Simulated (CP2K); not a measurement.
# TiRh (P4/mmm) in CP2K: reference runs

Reference runs on TiRh: the cell as given and a disturbed copy, and energy against volume gives the equilibrium volume and stiffness.

Everything below comes from runs of CP2K 2026.2. Logs are shortened: lines on timing, memory, paths and dates and some standing lists are left out, and cuts for length are marked.

### Step 1. The structure

Symmetry: P4/mmm, No. 123, tetragonal system. The conventional cell has a = 2.988 Å, b = 2.988 Å, c = 3.350 Å, α = 90.00°, β = 90.00°, γ = 90.00°. Around Rh (site symmetry 4/mmm) lie 8 Ti at 2.70 Å and 4 Rh at 2.99 Å. Ti (site symmetry 4/mmm) has 8 Rh at 2.70 Å and 4 Ti at 2.99 Å as nearest neighbours.

### Step 2. Single point, PBE

tirh_scf.inp reads:

```
&GLOBAL
  PROJECT tirh_scf
  RUN_TYPE ENERGY_FORCE
  PRINT_LEVEL LOW
&END GLOBAL
&FORCE_EVAL
  METHOD QS
  STRESS_TENSOR ANALYTICAL
  &DFT
    BASIS_SET_FILE_NAME BASIS_MOLOPT_UZH
    POTENTIAL_FILE_NAME POTENTIAL_UZH
    &MGRID
      CUTOFF 450
      REL_CUTOFF 60
      NGRIDS 4
    &END MGRID
    &QS
      METHOD GPW
      EPS_DEFAULT 1.0E-10
    &END QS
    &KPOINTS
      SCHEME MONKHORST-PACK 9 9 8
      GAMMA_CENTERED T
      SYMMETRY T
      SYMMETRY_BACKEND SPGLIB
    &END KPOINTS
    &SCF
      SCF_GUESS ATOMIC
      EPS_SCF 1.0E-6
      MAX_SCF 100
      ADDED_MOS 16
      CHOLESKY OFF
      EPS_EIGVAL 1.0E-7
      &DIAGONALIZATION ON
        ALGORITHM STANDARD
      &END DIAGONALIZATION
      &MIXING ON
        METHOD BROYDEN_MIXING
        ALPHA 0.4
        BETA 1.5
        NBUFFER 8
      &END MIXING
      &SMEAR ON
        METHOD FERMI_DIRAC
        ELECTRONIC_TEMPERATURE [K] 580.226
      &END SMEAR
    &END SCF
    &XC
      &XC_FUNCTIONAL
        &GGA_X_PBE
        &END GGA_X_PBE
        &GGA_C_PBE
        &END GGA_C_PBE
      &END XC_FUNCTIONAL
    &END XC
    &PRINT
      &KPOINTS ON
      &END KPOINTS
      &MULLIKEN ON
      &END MULLIKEN
      &MO ON
        ENERGIES T
        OCCUPATION_NUMBERS T
        &EACH
          QS_SCF 0
        &END EACH
        ADD_LAST NUMERIC
      &END MO
      &LOWDIN ON
      &END LOWDIN
      &HIRSHFELD ON
        SHAPE_FUNCTION DENSITY
      &END HIRSHFELD
      &E_DENSITY_CUBE ON
        STRIDE 1
      &END E_DENSITY_CUBE
      &V_HARTREE_CUBE ON
        STRIDE 1
      &END V_HARTREE_CUBE
      &ELF_CUBE ON
        STRIDE 1
      &END ELF_CUBE
    &END PRINT
  &END DFT
  &SUBSYS
    &CELL
      A 2.9880000000 0.0000000000 0.0000000000
      B 0.0000000000 2.9880000000 0.0000000000
      C 0.0000000000 0.0000000000 3.3500000000
      PERIODIC XYZ
    &END CELL
    &COORD
      SCALED
      Rh  0.0000000000 0.0000000000 0.0000000000
      Ti  0.5000000000 0.5000000000 0.5000000000
    &END COORD
    &KIND Rh
      BASIS_SET TZVP-MOLOPT-PBE-GTH-q17
      POTENTIAL GTH-PBE-q17
    &END KIND
    &KIND Ti
      BASIS_SET TZVP-MOLOPT-PBE-GTH-q12
      POTENTIAL GTH-PBE-q12
    &END KIND
    &PRINT
      &ATOMIC_COORDINATES ON
      &END ATOMIC_COORDINATES
      &CELL ON
      &END CELL
    &END PRINT
  &END SUBSYS
  &PRINT
    &FORCES ON
    &END FORCES
    &STRESS_TENSOR ON
    &END STRESS_TENSOR
  &END PRINT
&END FORCE_EVAL
```

Potentials or basis: POTENTIAL_UZH Rh GTH-PBE-q17, Ti GTH-PBE-q12; TZVP-MOLOPT-PBE-GTH basis.

Command:

```console
$ OMP_NUM_THREADS=1 cp2k.psmp -i tirh_scf.inp -o tirh_scf.out
```

tirh_scf.out:

```text

 CP2K| version string:                                       CP2K version 2026.2
 CP2K| Input file name                                              tirh_scf.inp

 GLOBAL| Force Environment number                                              1
 GLOBAL| Basis set file name                                    BASIS_MOLOPT_UZH
 GLOBAL| Potential file name                                       POTENTIAL_UZH
 GLOBAL| MM Potential file name                                     MM_POTENTIAL
 GLOBAL| Coordinate file name                                      __STD_INPUT__
 GLOBAL| Method name                                                        CP2K
 GLOBAL| Project name                                                   tirh_scf
 GLOBAL| Run type                                                   ENERGY_FORCE
 GLOBAL| FFT library                                                       FFTW3
[... 6 lines left out ...]
 GLOBAL| Total number of message passing processes                             1
 GLOBAL| Number of threads for this process                                    1
 GLOBAL| CPU model name                                                  UNKNOWN

 CELL| Volume [angstrom^3]:                                            29.909282
 CELL| Vector a [angstrom]:       2.988     0.000     0.000   |a| =     2.988000
 CELL| Vector b [angstrom]:       0.000     2.988     0.000   |b| =     2.988000
 CELL| Vector c [angstrom]:       0.000     0.000     3.350   |c| =     3.350000
 CELL| Angle (b,c), alpha [degree]:                                    90.000000
 CELL| Angle (a,c), beta  [degree]:                                    90.000000
 CELL| Angle (a,b), gamma [degree]:                                    90.000000
 CELL| Numerically orthorhombic:                                             YES
 CELL| Periodicity                                                           XYZ

 CELL_REF| Volume [angstrom^3]:                                        29.909282
 CELL_REF| Vector a [angstrom     2.988     0.000     0.000   |a| =     2.988000
 CELL_REF| Vector b [angstrom     0.000     2.988     0.000   |b| =     2.988000
 CELL_REF| Vector c [angstrom     0.000     0.000     3.350   |c| =     3.350000
 CELL_REF| Angle (b,c), alpha [degree]:                                90.000000
 CELL_REF| Angle (a,c), beta  [degree]:                                90.000000
 CELL_REF| Angle (a,b), gamma [degree]:                                90.000000
 CELL_REF| Numerically orthorhombic:                                         YES
 CELL_REF| Periodicity                                                       XYZ

[... 9 lines left out ...]

  Total number of            - Atomic kinds:                                   2
                             - Atoms:                                          2
                             - Shell sets:                                     2
                             - Shells:                                        22
                             - Primitive Cartesian functions:                 13
                             - Cartesian basis functions:                     82
                             - Spherical basis functions:                     70

  Maximum angular momentum of- Orbital basis functions:                        3
                             - Local part of the GTH pseudopotential:          2
                             - Non-local part of the GTH pseudopotential:      4

 MODULE QUICKSTEP: ATOMIC COORDINATES IN ANGSTROM

   Atom Kind Element         X             Y             Z       Z(eff)     Mass
      1    1 Rh   45      0.000000      0.000000      0.000000  17.0000 102.9055
      2    2 Ti   22      1.494000      1.494000      1.675000  12.0000  47.8670

 SCF PARAMETERS         Density guess:                                    ATOMIC
[... 9 lines left out ...]
                        --------------------------------------------------------
                        level_shift [a.u.]:                             0.000000
                        added MOs                                        16    0
                        --------------------------------------------------------
                        Mixing method:                            BROYDEN_MIXING
                                                charge density mixing in g-space
                        --------------------------------------------------------
                        Smear method:                                FERMI_DIRAC
                        Electronic temperature [K]:                        580.2
                        Electronic temperature [a.u.]:                  1.84E-03
                        Accuracy threshold:                             1.00E-10
                        --------------------------------------------------------
                        No outer SCF

 *******************************************************************************
                                    Kpoints
 *******************************************************************************
 BRILLOUIN| K-point scheme                                        Monkhorst-Pack
 BRILLOUIN| K-Point grid                                             9    9    8
 BRILLOUIN| Gamma-centered k-point mesh                                     ON
[... 49 lines left out ...]

 Extrapolation method: initial_guess

 Number of electrons:                                                         29
 Number of occupied orbitals:                                                 15
 Number of molecular orbitals:                                                31

 Number of orbital functions:                                                 70
 Number of independent orbital functions:                                     70

 SCF WAVEFUNCTION OPTIMIZATION

  Step     Update method      Time    Convergence         Total energy    Change
  ------------------------------------------------------------------------------
     1 NoMix/Diag. 0.40E+00   15.8     1.11051673      -168.4928906133 -1.68E+02
     2 Broy./Diag. 0.40E+00   11.7     0.22877726      -170.3009831092 -1.81E+00
     3 Broy./Diag. 0.40E+00   11.6     0.08291448      -168.5748749433  1.73E+00
     4 Broy./Diag. 0.40E+00   11.8     0.06476573      -168.1337401026  4.41E-01
     5 Broy./Diag. 0.40E+00   11.9     0.04613371      -167.6524801230  4.81E-01
     6 Broy./Diag. 0.40E+00   11.8     0.00850679      -167.6687642934 -1.63E-02
     7 Broy./Diag. 0.40E+00   11.8     0.00306564      -167.6664077200  2.36E-03
     8 Broy./Diag. 0.40E+00   11.8     0.00100590      -167.6671111485 -7.03E-04
     9 Broy./Diag. 0.40E+00   11.9     0.00019984      -167.6657992050  1.31E-03
    10 Broy./Diag. 0.40E+00   11.9     0.00010189      -167.6658678627 -6.87E-05
    11 Broy./Diag. 0.40E+00   11.8     0.00002814      -167.6658596800  8.18E-06
    12 Broy./Diag. 0.40E+00   11.9     0.00000638      -167.6658818328 -2.22E-05
    13 Broy./Diag. 0.40E+00   11.8     0.00000286      -167.6658836648 -1.83E-06
    14 Broy./Diag. 0.40E+00   12.1     0.00000021      -167.6658803753  3.29E-06

  *** SCF run converged in    14 steps ***

  Electronic density on regular grids:        -28.9999999997        0.0000000003
  Core density on regular grids:               28.9999999989       -0.0000000011
  Total charge density on r-space grids:       -0.0000000008
  Total charge density g-space grids:          -0.0000000008

  Overlap energy of the core charge distribution:               0.00000000000000
  Self energy of the core charge distribution:               -303.97577217082227
  Core Hamiltonian energy:                                     73.73866824502717
  Hartree energy:                                              81.20155617119154
  Exchange-correlation energy:                                -18.62956184478673
  Electronic entropic energy:                                  -0.00077077635811
  Fermi energy:                                                 0.54655549232228

  Total energy:                                              -167.66588037529669
  Total energy (extrapolated to T->0):                       -167.66549498711763

 MO| EIGENVALUES AND OCCUPATION NUMBERS FOR K POINT 1
 MO|
 MO|  Index      Eigenvalue [a.u.]        Eigenvalue [eV]             Occupation
 MO|      1              -2.349189             -63.924674               2.000000
 MO|      2              -1.561916             -42.501889               2.000000
 MO|      3              -1.175256             -31.980356               2.000000
 MO|      4              -1.175245             -31.980038               2.000000
 MO|      5              -1.171645             -31.882094               2.000000
 MO|      6              -0.695061             -18.913580               2.000000
[... 504 lines left out ...]
 MO|     30               1.459423              39.712920               0.000000
 MO|     31               1.529720              41.625789               0.000000
 MO| Sum:                                                              28.002501
 MO| E(Fermi):            0.546555 a.u.         14.872531 eV

 [... the levels of further k-points ...]

 The electron density is written in Cube    file format to the file:

 tirh_scf-ELECTRON_DENSITY-1_0.cube

 !-----------------------------------------------------------------------------!
                     Mulliken Population Analysis

 #  Atom  Element  Kind  Atomic population                           Net charge
       1     Rh       1         17.486946                             -0.486946
       2     Ti       2         11.513054                              0.486946
 # Total charge                             29.000000                  0.000000

 !-----------------------------------------------------------------------------!

 !-----------------------------------------------------------------------------!
                           Hirshfeld Charges

  #Atom  Element  Kind  Ref Charge     Population                    Net charge
      1       Rh     1      17.000         16.988                         0.012
      2       Ti     2      12.000         12.012                        -0.012

  Total Charge                                                           -0.000
 !-----------------------------------------------------------------------------!

 LOWDIN POPULATION ANALYSIS

 #  Atom  Element  Kind  Atomic population                           Net charge
       1     Rh       1         16.846953                              0.153047
       2     Ti       2         12.153047                             -0.153047
 # Total charge                             29.000000                  0.000000

               ----- ELF is computed on the real space grid -----

 ELF is written in Cube    file format to the file:

 tirh_scf-ELF_S1-1_0.cube

 ENERGY| Total FORCE_EVAL ( QS ) energy [hartree]           -167.665879796849453

 FORCES| Atomic forces [hartree/bohr]
 FORCES|   Atom     x               y               z               |f|
 FORCES|      1  1.10343005E-09  1.10326519E-09  1.11633185E-09   1.91857988E-09
 FORCES|      2  7.57592731E-11  7.59475931E-11 -7.95553583E-12   1.07567629E-10
 FORCES| Sum     1.17918932E-09  1.17921278E-09  1.10837631E-09
 FORCES| Total atomic force                                       2.00238066E-09

 STRESS| Analytical stress tensor [bar]
 STRESS|                        x                   y                   z
 STRESS|      x        3.30873930628E+03   7.28327226029E-04   7.34267076091E-04
 STRESS|      y        7.28327226029E-04   3.30873930603E+03   7.34605213671E-04
 STRESS|      z        7.34267076091E-04   7.34605213671E-04   3.18691597078E+04
 STRESS| 1/3 Trace                                             1.28288794400E+04
 STRESS| Determinant                                           3.48895777908E+11

 STRESS| Eigenvectors and eigenvalues of the analytical stress tensor [bar]
 STRESS|                        1                   2                   3
 STRESS| Eigenvalues   3.30873857783E+03   3.30874003448E+03   3.18691597078E+04
 STRESS|      x          -0.707046445608      0.707167111617      0.000000025709
 STRESS|      y           0.707167111617      0.707046445608      0.000000025721
 STRESS|      z          -0.000000000011     -0.000000036367      1.000000000000
```

Run time: 3.5 min. Hardware: 1 thread of Arm Neoverse N1, shared host; peak memory 0.38 GiB.

Results:

* Free energy: -4562.4206 eV
* Pressure: 1.3 GPa
* Band gap on the k mesh: none (metal or under the smearing width)
* Mulliken charges: Rh -0.49; Ti +0.49 e
* Hirshfeld charges: Rh +0.01; Ti -0.01 e

Stress tensor (GPa, compression positive):
```
0.33 0.00 0.00
0.00 0.33 0.00
0.00 0.00 3.19
```

Caveat: Mulliken charges move with the basis; the basis of atomic orbitals isn't converged, which shifts pressures, moduli and gaps.

(Continued in part 2 of 3.)
